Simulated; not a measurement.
Input of a run:

Contents of input:

```
crystal:
  lattice:
    - [1.705, 0.984382209, 8.8866666667]
    - [-1.705, 0.984382209, 8.8866666667]
    - [0.0, -1.9687644179, 8.8866666667]
  atoms:
    - { symbol: Zr, position: [0.8724, 0.8724, 0.8724] }
    - { symbol: Zr, position: [0.1276, 0.1276, 0.1276] }
    - { symbol: Cl, position: [0.6292, 0.6292, 0.6292] }
    - { symbol: Cl, position: [0.3708, 0.3708, 0.3708] }
hamiltonian:
  xc: { exchange: pbe, correlation: pbe, exx: { coeff: 0.1, omega: 0.2 } }
  pseudopotentials: { kind: paw }
kpoints:
  mp_grid: { grid: [5, 5, 5] }
scf:
  occupations: { method: fermi_dirac, width: 0.05 }
output:
  forces: true
  stress: true
  eigenvalues: true
```

Q: What does it give for the pressure?

A: -0.3 GPa.

Q: What does it give for the band gap on the k mesh?

A: None (metal or under the smearing width).

Q: What does it give for the largest force?

A: 5.699 eV/Å.

Forces in eV/Å, atoms in the order of the input:
```
Zr   0.000  0.000  5.699
Zr   0.000  0.000 -5.699
Cl   0.000  0.000 -4.352
Cl   0.000  0.000  4.352
```

Caveat: the k mesh is coarse (spacing up to 0.43 Å⁻¹), so the values aren't converged, least of all with exact exchange; the PAW data sets come from PBE, with cores solved anew for the run's functional, which leaves a small shift of forces and pressure; forces of over 1 eV/Å show positions far from the minimum, so gaps and moduli don't describe the material at rest; the thresholds are loose for stress.

Time and hardware: a run of the calculation behind this (4 atoms in its input) took 44 s (wall time) on 2 threads of Arm Neoverse V2, with a peak memory of 2 GiB. Command: `dft run input.yaml --threads 2 --pin off --max-ram 5632MiB --backend cpu --events-out ev --progress --plain --runs-dir out`. The host was shared, and the program was a development build.
